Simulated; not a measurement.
## SnAs, one cell by several methods

```xyz
2
Lattice="0.0000 2.8405 2.8405 2.8405 0.0000 2.8405 2.8405 2.8405 0.0000" Properties=species:S:1:pos:R:3 pbc="T T T"
Sn    0.0000    0.0000    0.1200
As    2.8405    2.8405    2.8405
```

Atom numbers follow the list: Sn1, As2.

The conventional cell has a = 4.017 Å, b = 4.017 Å, c = 5.681 Å, α = 90.00°, β = 90.00°, γ = 90.00°. Sn (atom 1) has 6 As at 2.72 to 2.96 Å as nearest neighbours. Around As (atom 2) lie 6 Sn at 2.72 to 2.96 Å.

The cell is COD entry 9008723, as deposited and not checked against the literature; nothing was relaxed. It differs from other determinations. The listed cell was then made from it by scaling, straining or moving an atom.

No spin–orbit coupling, which matters for the heavy atoms here.

All numbers are computed: DFT, PBE, PAW with the program's default frozen-core files, scalar-relativistic; DFT, PBE, all-electron LAPW, scalar-relativistic.

For PAW: a Γ-centred 11×11×11 k mesh, Fermi–Dirac smearing of 0.05 eV, cutoff 420 eV, no spin polarisation. LAPW targets a basis error of 0.5 meV/atom. The runs share mesh, smearing and spin set-up. Plane-wave (PAW) pressures include the program's estimate of the Pulay term.

Stress and pressure are positive in compression.

The change that made this cell: atom 1 (Sn) moved by (0.0000, 0.0000, 0.1200) Å.

PAW results:

```tsv
quantity	PAW
pressure (GPa)	5.14
stress xx (GPa)	4.43
stress zz (GPa)	6.54
force on Sn1, z (eV/Å)	-0.275
force on As2, z (eV/Å)	0.275
```

(1) What does LAPW (all electrons) give for the same quantities?

Answers

(1) 
```json
{"quantity": "pressure (GPa)", "LAPW": "5.13"}
{"quantity": "stress xx (GPa)", "LAPW": "4.43"}
{"quantity": "stress zz (GPa)", "LAPW": "6.54"}
{"quantity": "force on Sn1, z (eV/Å)", "LAPW": "-0.275"}
{"quantity": "force on As2, z (eV/Å)", "LAPW": "0.275"}
```

Of two timed runs behind this (inputs of 2 atoms), the shorter took 7.7 s of wall time and the longer 32 s, on one thread of Intel Xeon Platinum 8559C (Emerald Rapids). Launch command: `dft run input.yaml --threads 1 --pin off --max-ram 2048MiB --backend cpu --events-out ev --progress --plain --runs-dir out`. The hosts were shared with other jobs. The program was a development build.
